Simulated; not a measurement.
Se on a P site in GaP

Computed with a plane-wave PAW code (scalar-relativistic, PAW set soft_2): PBE, collinear spin where a state has unpaired electrons to hold, 420 eV cutoff, k-mesh 2×2×2 shifted by half a step.

The relaxed host crystal (Kohn–Sham gap 1.58 eV over the whole zone):

```
Ga P
1.0
     0.00000    2.75256    2.75256
     2.75256    0.00000    2.75256
     2.75256    2.75256    0.00000
Ga P
1 1
Direct
  0.00000 0.00000 0.00000
  0.25000 0.25000 0.25000
```

Supercell of 32 atoms, rows of the matrix [[1,1,-3],[1,1,1],[1,-3,1]] times the cell vectors; Se on a P site at (0.250, 0.250, 0.250) in fractions of the cell above. Atoms are relaxed at the host's cell; charged cells sit in a uniform background.

Distances from the Se atom (Å), by shell of the perfect crystal:

```
shell  perfect crystal  charge +1  charge 0
 4 Ga             2.38       2.54      2.55
```

```
charge  moment of the cell (μB)  moment on Se (μB)  gap of the cell on the mesh (eV)                                carriers
    +1                     0.00               0.00                              2.30                       none in the bands
     0                     0.41               0.00                              0.00  in a band of the host or near its edge
```

On this mesh the host's own supercell has a gap of 2.30 eV.

At charge 0 a carrier lies in a band of the host or at its edge (levels aligned by the semicore states), so it isn't shown to be bound to the defect (semilocal functionals spread carriers too far and can miss a bound one), and no level is taken from that state.

No formation energy is given for the neutral state, since the neutral cell holds a carrier in a band.

No transition between neighbouring charges can be given. Lowest charge for a Fermi level at the valence band top: +1, at mid gap: +1 (among the charges +1, 0). With the Fermi level at the valence band top the state +1 costs -0.62 eV, and 0.17 eV with the Fermi level at mid gap, which lies 0.79 eV above the valence band top; atoms are taken from and to the elements' standard states, where compounds of them would form first, so a negative cost isn't reached.

Caveats: semilocal functionals make gaps too small, which shifts levels too; small supercell, so energies and levels can be off by tenths of an eV; the atoms kept the symmetry of the start, so a distorted state could lie lower; the program doubts the potential alignment, as is usual in cells this small.

Run times: 6 of the runs behind this needed 0.93 to 90 s of wall time each (median 5.9 s), on 8 threads of Arm Neoverse V1. Of these: PBE cell relaxation (2 atoms), 1.6 s; PBE phonon run, 5.3 s; PBE single point (32 atoms), 6.5 s; PBE relaxation (2 runs, 32 atoms), 17 to 90 s each. Launch command: `dft run input.yaml --threads 8 --pin off --max-ram 16384MiB --backend cpu --events-out ev --progress --plain --runs-dir out`. The times give a sense of scale, and aren't a controlled comparison. The machines were shared with other jobs. The program was a development build.
